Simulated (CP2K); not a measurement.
# LaBi (Fm-3m) in CP2K: settings compared

Aim: see how the results for LaBi move with the level of theory and the settings. Levels: LDA, PBEsol, r2SCAN. Tasks: band structure.

Program: CP2K 2026.2. These are calculated values, not measurements. Logs are shortened: lines on timing, memory, paths and dates and some standing lists are left out, and cuts for length are marked.

## (1) The crystal as given

The structure is cubic, space group Fm-3m (No. 225). Conventional cell: a = 6.565 Å, b = 6.565 Å, c = 6.565 Å, α = 90.00°, β = 90.00°, γ = 90.00°. Bi (site symmetry m-3m) has 6 La at 3.28 Å as nearest neighbours. La (site symmetry m-3m) is surrounded by 6 Bi at 3.28 Å.

## (2) Band structure, LDA

Contents of labi_bands.inp:

```
&GLOBAL
  PROJECT labi_bands
  RUN_TYPE ENERGY_FORCE
  PRINT_LEVEL LOW
&END GLOBAL
&FORCE_EVAL
  METHOD QS
  STRESS_TENSOR ANALYTICAL
  &DFT
    BASIS_SET_FILE_NAME BASIS_MOLOPT_UZH
    BASIS_SET_FILE_NAME BASIS_MOLOPT_UCL
    POTENTIAL_FILE_NAME GTH_POTENTIALS
    &MGRID
      CUTOFF 450
      REL_CUTOFF 60
      NGRIDS 4
    &END MGRID
    &QS
      METHOD GPW
      EPS_DEFAULT 1.0E-10
    &END QS
    &KPOINTS
      SCHEME MONKHORST-PACK 7 7 7
      GAMMA_CENTERED T
      SYMMETRY T
      SYMMETRY_BACKEND SPGLIB
    &END KPOINTS
    &SCF
      SCF_GUESS ATOMIC
      EPS_SCF 1.0E-6
      MAX_SCF 100
      ADDED_MOS 15
      CHOLESKY OFF
      EPS_EIGVAL 1.0E-7
      &DIAGONALIZATION ON
        ALGORITHM STANDARD
      &END DIAGONALIZATION
      &MIXING ON
        METHOD BROYDEN_MIXING
        ALPHA 0.4
        BETA 1.5
        NBUFFER 8
      &END MIXING
      &SMEAR ON
        METHOD FERMI_DIRAC
        ELECTRONIC_TEMPERATURE [K] 580.226
      &END SMEAR
    &END SCF
    &XC
      &XC_FUNCTIONAL
        &LDA_X
        &END LDA_X
        &LDA_C_PW
        &END LDA_C_PW
      &END XC_FUNCTIONAL
    &END XC
    &PRINT
      &KPOINTS ON
      &END KPOINTS
      &MULLIKEN ON
      &END MULLIKEN
      &MO ON
        ENERGIES T
        OCCUPATION_NUMBERS T
        &EACH
          QS_SCF 0
        &END EACH
        ADD_LAST NUMERIC
      &END MO
      &BAND_STRUCTURE
        FILE_NAME bands.bs
        ADDED_MOS 6
        &KPOINT_SET
          UNITS B_VECTOR
          NPOINTS 8
          SPECIAL_POINT GAMMA 0.00000000 0.00000000 0.00000000
          SPECIAL_POINT X 0.50000000 0.00000000 0.50000000
          SPECIAL_POINT W 0.50000000 0.25000000 0.75000000
          SPECIAL_POINT K 0.37500000 0.37500000 0.75000000
          SPECIAL_POINT GAMMA 0.00000000 0.00000000 0.00000000
          SPECIAL_POINT L 0.50000000 0.50000000 0.50000000
          SPECIAL_POINT U 0.62500000 0.25000000 0.62500000
          SPECIAL_POINT W 0.50000000 0.25000000 0.75000000
          SPECIAL_POINT L 0.50000000 0.50000000 0.50000000
          SPECIAL_POINT K 0.37500000 0.37500000 0.75000000
        &END KPOINT_SET
        &KPOINT_SET
          UNITS B_VECTOR
          NPOINTS 8
          SPECIAL_POINT U 0.62500000 0.25000000 0.62500000
          SPECIAL_POINT X 0.50000000 0.00000000 0.50000000
        &END KPOINT_SET
      &END BAND_STRUCTURE
    &END PRINT
  &END DFT
  &SUBSYS
    &CELL
      A 4.6421560185 0.0000000000 0.0000000000
      B 2.3210780092 4.0202250403 0.0000000000
      C 2.3210780092 1.3400750134 3.7903045172
      PERIODIC XYZ
    &END CELL
    &COORD
      SCALED
      Bi  0.5000000000 0.5000000000 0.5000000000
      La  0.0000000000 0.0000000000 0.0000000000
    &END COORD
    &KIND Bi
      BASIS_SET TZVP-MOLOPT-PBE-GTH-q5
      POTENTIAL GTH-PADE-q5
    &END KIND
    &KIND La
      BASIS_SET TZVP-MOLOPT-SR-GTH-q11
      POTENTIAL GTH-PADE-q11
    &END KIND
    &PRINT
      &ATOMIC_COORDINATES ON
      &END ATOMIC_COORDINATES
      &CELL ON
      &END CELL
    &END PRINT
  &END SUBSYS
  &PRINT
    &FORCES ON
    &END FORCES
    &STRESS_TENSOR ON
    &END STRESS_TENSOR
  &END PRINT
&END FORCE_EVAL
```

Potentials or basis: GTH_POTENTIALS Bi GTH-PADE-q5, La GTH-PADE-q11; TZVP-MOLOPT-PBE-GTH, TZVP-MOLOPT-SR-GTH basis.

On the command line:

```
$ OMP_NUM_THREADS=1 cp2k.psmp -i labi_bands.inp -o labi_bands.out
```

labi_bands.out:

```text

 CP2K| version string:                                       CP2K version 2026.2
 CP2K| Input file name                                            labi_bands.inp

 GLOBAL| Force Environment number                                              1
 GLOBAL| Basis set file name                                    BASIS_MOLOPT_UZH
 GLOBAL| Potential file name                                      GTH_POTENTIALS
 GLOBAL| MM Potential file name                                     MM_POTENTIAL
 GLOBAL| Coordinate file name                                      __STD_INPUT__
 GLOBAL| Method name                                                        CP2K
 GLOBAL| Project name                                                 labi_bands
 GLOBAL| Run type                                                   ENERGY_FORCE
 GLOBAL| FFT library                                                       FFTW3
 GLOBAL| Diagonalization library                                       ScaLAPACK
 GLOBAL| Cholesky decomposition library                                ScaLAPACK
 GLOBAL| DGEMM library                                                      BLAS
 GLOBAL| Direct generalized diagonalization requested                          F
 GLOBAL| Matrix multiplication library                                 ScaLAPACK
 GLOBAL| Global print level                                                  LOW
 GLOBAL| Total number of message passing processes                             1
 GLOBAL| Number of threads for this process                                    1
 GLOBAL| CPU model name                                                  UNKNOWN

 CELL| Volume [angstrom^3]:                                            70.736603
 CELL| Vector a [angstrom]:       4.642     0.000     0.000   |a| =     4.642156
 CELL| Vector b [angstrom]:       2.321     4.020     0.000   |b| =     4.642156
 CELL| Vector c [angstrom]:       2.321     1.340     3.790   |c| =     4.642156
 CELL| Angle (b,c), alpha [degree]:                                    60.000000
 CELL| Angle (a,c), beta  [degree]:                                    60.000000
 CELL| Angle (a,b), gamma [degree]:                                    60.000000
 CELL| Numerically orthorhombic:                                              NO
 CELL| Periodicity                                                           XYZ

 CELL_REF| Volume [angstrom^3]:                                        70.736603
 CELL_REF| Vector a [angstrom     4.642     0.000     0.000   |a| =     4.642156
 CELL_REF| Vector b [angstrom     2.321     4.020     0.000   |b| =     4.642156
 CELL_REF| Vector c [angstrom     2.321     1.340     3.790   |c| =     4.642156
 CELL_REF| Angle (b,c), alpha [degree]:                                60.000000
 CELL_REF| Angle (a,c), beta  [degree]:                                60.000000
 CELL_REF| Angle (a,b), gamma [degree]:                                60.000000
 CELL_REF| Numerically orthorhombic:                                          NO
 CELL_REF| Periodicity                                                       XYZ
[... 10 lines left out ...]

  Total number of            - Atomic kinds:                                   2
                             - Atoms:                                          2
                             - Shell sets:                                     2
                             - Shells:                                        18
                             - Primitive Cartesian functions:                 12
                             - Cartesian basis functions:                     59
                             - Spherical basis functions:                     52

  Maximum angular momentum of- Orbital basis functions:                        3
                             - Local part of the GTH pseudopotential:          2
                             - Non-local part of the GTH pseudopotential:      5

 MODULE QUICKSTEP: ATOMIC COORDINATES IN ANGSTROM

[... 32 lines left out ...]
  Hartree energy:                                              28.94032438559347
  Exchange-correlation energy:                                 -5.68706385898796
  Electronic entropic energy:                                  -0.00012014084106
  Fermi energy:                                                 0.23025426057714

  Total energy:                                               -37.44821368599080
  Total energy (extrapolated to T->0):                        -37.44815361557027

 MO| EIGENVALUES AND OCCUPATION NUMBERS FOR K POINT 1
 MO|
 MO|  Index      Eigenvalue [a.u.]        Eigenvalue [eV]             Occupation
 MO|      1              -1.006452             -27.386953               2.000000
 MO|      2              -0.392614             -10.683559               2.000000
 MO|      3              -0.381092             -10.370037               2.000000
 MO|      4              -0.381092             -10.370036               2.000000
 MO|      5              -0.120208              -3.271013               2.000000
 MO|      6               0.110798               3.014958               2.000000
[... 392 lines left out ...]
 MO|     22               0.580302              15.790811               0.000000
 MO|     23               0.610082              16.601189               0.000000
 MO| Sum:                                                              16.000000
 MO| E(Fermi):            0.230254 a.u.          6.265537 eV

 [... the levels of further k-points ...]

 !-----------------------------------------------------------------------------!
                     Mulliken Population Analysis

 #  Atom  Element  Kind  Atomic population                           Net charge
       1     Bi       1          5.087189                             -0.087189
       2     La       2         10.912811                              0.087189
 # Total charge                             16.000000                 -0.000000

 !-----------------------------------------------------------------------------!

 KPOINTS| Band Structure Calculation
 KPOINTS| Number of k-point sets                                               2
 KPOINTS| Number of added MOs/bands                                            6
 KPOINTS| Number of k-points in set    1                                      73
 KPOINTS| In units of b-vector [2pi/Bohr]
 KPOINTS| Special point     1       GAMMA     0.000000     0.000000     0.000000
 KPOINTS| Special point     2           X     0.500000     0.000000     0.500000
 KPOINTS| Special point     3           W     0.500000     0.250000     0.750000
 KPOINTS| Special point     4           K     0.375000     0.375000     0.750000
 KPOINTS| Special point     5       GAMMA     0.000000     0.000000     0.000000
 KPOINTS| Special point     6           L     0.500000     0.500000     0.500000
 KPOINTS| Special point     7           U     0.625000     0.250000     0.625000
 KPOINTS| Special point     8           W     0.500000     0.250000     0.750000
 KPOINTS| Special point     9           L     0.500000     0.500000     0.500000
 KPOINTS| Special point    10           K     0.375000     0.375000     0.750000
 KPOINTS| Number of k-points in set    2                                       9
 KPOINTS| In units of b-vector [2pi/Bohr]
 KPOINTS| Special point     1           U     0.625000     0.250000     0.625000
 KPOINTS| Special point     2           X     0.500000     0.000000     0.500000

 ENERGY| Total FORCE_EVAL ( QS ) energy [hartree]            -37.448215034856034

 FORCES| Atomic forces [hartree/bohr]
 FORCES|   Atom     x               y               z               |f|
 FORCES|      1 -1.83621594E-14  8.52574268E-18  8.51402721E-15   2.02400007E-14
 FORCES|      2 -6.29735536E-15 -1.94756158E-15 -6.38067334E-15   9.17402163E-15
 FORCES| Sum    -2.46595148E-14 -1.93903584E-15  2.13335387E-15
 FORCES| Total atomic force                                       2.48274591E-14

 STRESS| Analytical stress tensor [bar]
 STRESS|                        x                   y                   z
 STRESS|      x       -1.48596114821E+04   4.57040196967E-04   8.83942849102E-04
 STRESS|      y        4.57040196967E-04  -1.48596098767E+04  -1.40494613809E-03
 STRESS|      z        8.83942849102E-04  -1.40494613809E-03  -1.48596080896E+04
 STRESS| 1/3 Trace                                            -1.48596098161E+04
 STRESS| Determinant                                          -3.28112078206E+12

 STRESS| Eigenvectors and eigenvalues of the analytical stress tensor [bar]
 STRESS|                        1                   2                   3
 STRESS| Eigenvalues  -1.48596120382E+04  -1.48596101683E+04  -1.48596072419E+04
 STRESS|      x           0.855136285622      0.500248911658      0.135988820856
 STRESS|      y          -0.397409500862      0.801035728302     -0.447668907349
 STRESS|      z          -0.332877787840      0.328774677200      0.883798387640
```

It took 81 s on 1 thread of Arm Neoverse V1, shared host; peak memory 0.36 GiB.

What came out:

```
Free energy            : -1019.0178 eV
Pressure               : -1.5 GPa
Band gap on the k mesh : none (metal or under the smearing width)
Mulliken charges       : Bi -0.09; La +0.09 e
```

Levels at the corners of the path, in eV from the Fermi level:
```csv
point,band 4,band 5,band 6,band 7,band 8,band 9,band 10,band 11,band 12,band 13
Γ,-16.63,-10.52,0.52,0.52,0.52,1.11,1.11,1.11,1.88,1.88
X,-16.72,-10.10,-1.65,-0.35,-0.21,-0.21,2.78,3.67,3.67,4.13
W,-16.74,-9.86,-1.84,-1.51,-1.51,2.24,2.24,3.53,3.67,3.80
K,-16.69,-9.87,-1.96,-1.62,-1.05,1.09,3.13,3.59,3.86,4.30
Γ,-16.63,-10.52,0.52,0.52,0.52,1.11,1.11,1.11,1.88,1.88
L,-16.64,-9.48,-3.37,-1.72,-1.72,2.98,2.98,3.01,3.48,4.50
U,-16.69,-9.87,-1.96,-1.62,-1.05,1.09,3.13,3.59,3.86,4.30
W,-16.74,-9.86,-1.84,-1.51,-1.51,2.24,2.24,3.53,3.67,3.80
L,-16.64,-9.48,-3.37,-1.72,-1.72,2.98,2.98,3.01,3.48,4.50
K,-16.69,-9.87,-1.96,-1.62,-1.05,1.09,3.13,3.59,3.86,4.30
U,-16.69,-9.87,-1.96,-1.62,-1.05,1.09,3.13,3.59,3.86,4.30
X,-16.72,-10.10,-1.65,-0.35,-0.21,-0.21,2.78,3.67,3.67,4.13
```

Caveat: Mulliken charges move with the basis; spin-orbit coupling is left out, which moves the levels of the heavy elements; the basis of atomic orbitals isn't converged, which shifts pressures, moduli and gaps.

## (3) Band structure, PBEsol

labi_bands.inp: that of step 2 with these lines changed.

```diff
@@ -11,3 +11,3 @@
     BASIS_SET_FILE_NAME BASIS_MOLOPT_UCL
-    POTENTIAL_FILE_NAME GTH_POTENTIALS
+    POTENTIAL_FILE_NAME POTENTIAL_UZH
     &MGRID
@@ -15,3 +15,3 @@
       REL_CUTOFF 60
-      NGRIDS 4
+      NGRIDS 5
     &END MGRID
@@ -50,6 +50,6 @@
       &XC_FUNCTIONAL
-        &LDA_X
-        &END LDA_X
-        &LDA_C_PW
-        &END LDA_C_PW
+        &GGA_X_PBE_SOL
+        &END GGA_X_PBE_SOL
+        &GGA_C_PBE_SOL
+        &END GGA_C_PBE_SOL
       &END XC_FUNCTIONAL
@@ -71,3 +71,3 @@
         FILE_NAME bands.bs
-        ADDED_MOS 6
+        ADDED_MOS 4
         &KPOINT_SET
@@ -109,3 +109,3 @@
       BASIS_SET TZVP-MOLOPT-PBE-GTH-q5
-      POTENTIAL GTH-PADE-q5
+      POTENTIAL GTH-PBE-q5
     &END KIND
@@ -113,3 +113,4 @@
       BASIS_SET TZVP-MOLOPT-SR-GTH-q11
-      POTENTIAL GTH-PADE-q11
+      POTENTIAL GTH-PBE-q11
+      POTENTIAL_FILE_NAME GTH_POTENTIALS
     &END KIND
@@ -120,2 +121,4 @@
       &END CELL
+      &SYMMETRY ON
+      &END SYMMETRY
     &END PRINT
```

Potentials or basis: POTENTIAL_UZH Bi GTH-PBE-q5; GTH_POTENTIALS La GTH-PBE-q11; TZVP-MOLOPT-PBE-GTH, TZVP-MOLOPT-SR-GTH basis.

On the command line:

```
$ OMP_NUM_THREADS=1 cp2k.psmp -i labi_bands.inp -o labi_bands.out
```

Run time: 71 s. Hardware: 1 thread of Arm Neoverse V1, shared host; peak memory 0.39 GiB.

Results (log left out):

* Free energy: -1011.5231 eV
* Pressure: 1.5 GPa
* Band gap on the k mesh: none (metal or under the smearing width)
* Mulliken charges: Bi -0.69; La +0.69 e

Levels at the corners of the path, in eV from the Fermi level:
```tsv
point	band 5	band 6	band 7	band 8	band 9	band 10	band 11	band 12
Γ	-10.44	0.61	0.61	0.61	1.05	1.05	1.05	1.81
X	-9.99	-1.66	-0.46	-0.15	-0.15	2.73	3.72	3.72
W	-9.72	-1.83	-1.53	-1.53	2.24	2.24	3.47	3.72
K	-9.74	-1.99	-1.64	-1.02	1.04	3.13	3.64	3.86
Γ	-10.44	0.61	0.61	0.61	1.05	1.05	1.05	1.81
L	-9.31	-3.43	-1.71	-1.71	2.86	3.01	3.01	3.53
U	-9.74	-1.99	-1.64	-1.02	1.04	3.13	3.64	3.86
W	-9.72	-1.83	-1.53	-1.53	2.24	2.24	3.47	3.72
L	-9.31	-3.43	-1.71	-1.71	2.86	3.01	3.01	3.53
K	-9.74	-1.99	-1.64	-1.02	1.04	3.13	3.64	3.86
U	-9.74	-1.99	-1.64	-1.02	1.04	3.13	3.64	3.86
X	-9.99	-1.66	-0.46	-0.15	-0.15	2.73	3.72	3.72
```

Caveat: Mulliken charges move with the basis; the potentials were made for another functional, which shifts forces and pressure; spin-orbit coupling is left out, which moves the levels of the heavy elements; the basis of atomic orbitals isn't converged, which shifts pressures, moduli and gaps.

## (4) Band structure, r2SCAN

labi_bands.inp: that of step 3 with these lines changed.

```diff
@@ -13,3 +13,3 @@
     &MGRID
-      CUTOFF 450
+      CUTOFF 675
       REL_CUTOFF 60
@@ -50,6 +50,6 @@
       &XC_FUNCTIONAL
-        &GGA_X_PBE_SOL
-        &END GGA_X_PBE_SOL
-        &GGA_C_PBE_SOL
-        &END GGA_C_PBE_SOL
+        &MGGA_X_R2SCAN
+        &END MGGA_X_R2SCAN
+        &MGGA_C_R2SCAN
+        &END MGGA_C_R2SCAN
       &END XC_FUNCTIONAL
@@ -71,6 +71,6 @@
         FILE_NAME bands.bs
-        ADDED_MOS 4
+        ADDED_MOS 2
         &KPOINT_SET
           UNITS B_VECTOR
-          NPOINTS 8
+          NPOINTS 10
           SPECIAL_POINT GAMMA 0.00000000 0.00000000 0.00000000
@@ -88,3 +88,3 @@
           UNITS B_VECTOR
-          NPOINTS 8
+          NPOINTS 10
           SPECIAL_POINT U 0.62500000 0.25000000 0.62500000
@@ -108,4 +108,4 @@
     &KIND Bi
-      BASIS_SET TZVP-MOLOPT-PBE-GTH-q5
-      POTENTIAL GTH-PBE-q5
+      BASIS_SET TZVP-MOLOPT-SCAN-GTH-q5
+      POTENTIAL GTH-SCAN-q5
     &END KIND
@@ -113,4 +113,3 @@
       BASIS_SET TZVP-MOLOPT-SR-GTH-q11
-      POTENTIAL GTH-PBE-q11
-      POTENTIAL_FILE_NAME GTH_POTENTIALS
+      POTENTIAL GTH-SCAN-q11
     &END KIND
@@ -121,4 +120,2 @@
       &END CELL
-      &SYMMETRY ON
-      &END SYMMETRY
     &END PRINT
```

Potentials or basis: POTENTIAL_UZH Bi GTH-SCAN-q5, La GTH-SCAN-q11; TZVP-MOLOPT-SCAN-GTH, TZVP-MOLOPT-SR-GTH basis.

On the command line:

```
$ OMP_NUM_THREADS=1 cp2k.psmp -i labi_bands.inp -o labi_bands.out
```

It took 4.2 min on 1 thread of Arm Neoverse V1, shared host; peak memory 0.54 GiB.

The run converged. Its results:

```
Free energy            : -1014.1785 eV
Pressure               : 2.4 GPa
Band gap on the k mesh : none (metal or under the smearing width)
Mulliken charges       : Bi -1.06; La +1.06 e
```

Levels at the corners of the path, in eV from the Fermi level:
| point | band 5 | band 6 | band 7 | band 8 | band 9 | band 10 | band 11 | band 12 |
| --- | --- | --- | --- | --- | --- | --- | --- | --- |
| Γ | -10.75 | 0.49 | 0.49 | 0.49 | 1.28 | 1.28 | 1.28 | 1.87 |
| X | -10.28 | -1.80 | -0.30 | -0.30 | -0.26 | 2.81 | 4.14 | 4.14 |
| W | -10.01 | -1.92 | -1.61 | -1.61 | 2.47 | 2.47 | 3.71 | 4.11 |
| K | -10.03 | -2.04 | -1.75 | -1.14 | 1.26 | 3.54 | 3.99 | 4.15 |
| Γ | -10.75 | 0.49 | 0.49 | 0.49 | 1.28 | 1.28 | 1.28 | 1.87 |
| L | -9.59 | -3.46 | -1.81 | -1.81 | 3.17 | 3.42 | 3.42 | 3.99 |
| U | -10.03 | -2.04 | -1.75 | -1.14 | 1.26 | 3.54 | 3.99 | 4.15 |
| W | -10.01 | -1.92 | -1.61 | -1.61 | 2.47 | 2.47 | 3.71 | 4.11 |
| L | -9.59 | -3.46 | -1.81 | -1.81 | 3.17 | 3.42 | 3.42 | 3.99 |
| K | -10.03 | -2.04 | -1.75 | -1.14 | 1.26 | 3.54 | 3.99 | 4.15 |
| U | -10.03 | -2.04 | -1.75 | -1.14 | 1.26 | 3.54 | 3.99 | 4.15 |
| X | -10.28 | -1.80 | -0.30 | -0.30 | -0.26 | 2.81 | 4.14 | 4.14 |

Caveat: Mulliken charges move with the basis; spin-orbit coupling is left out, which moves the levels of the heavy elements; the basis of atomic orbitals isn't converged, which shifts pressures, moduli and gaps.

## (5) Overview

| level | potentials or basis | NGRIDS | points a segment of the path (NPOINTS) | bands added on the path | CUTOFF of the grids | gap on the mesh (eV) | pressure (GPa) |
| --- | --- | --- | --- | --- | --- | --- | --- |
| LDA | GTH_POTENTIALS Bi GTH-PADE-q5, La GTH-PADE-q11; TZVP-MOLOPT-PBE-GTH, TZVP-MOLOPT-SR-GTH basis | 4 | 8 | 6 | 450 Ry | none | -1.5 |
| PBEsol | POTENTIAL_UZH Bi GTH-PBE-q5; GTH_POTENTIALS La GTH-PBE-q11; TZVP-MOLOPT-PBE-GTH, TZVP-MOLOPT-SR-GTH basis | 5 | 8 | 4 | 450 Ry | none | 1.5 |
| r2SCAN | POTENTIAL_UZH Bi GTH-SCAN-q5, La GTH-SCAN-q11; TZVP-MOLOPT-SCAN-GTH, TZVP-MOLOPT-SR-GTH basis | 5 | 10 | 2 | 675 Ry | none | 2.4 |

Alike in all rows: task band structure; no spin polarisation; cell as given; k mesh 7 × 7 × 7; smearing fermi-dirac 0.05 eV.

Caveats: spin-orbit coupling is left out, which moves the levels of the heavy elements; the basis of atomic orbitals isn't converged, which shifts pressures, moduli and gaps; the potentials were made for another functional, which shifts forces and pressure (some runs).

Total energies depend on the potentials used, so only differences within one code and one set of settings carry meaning.
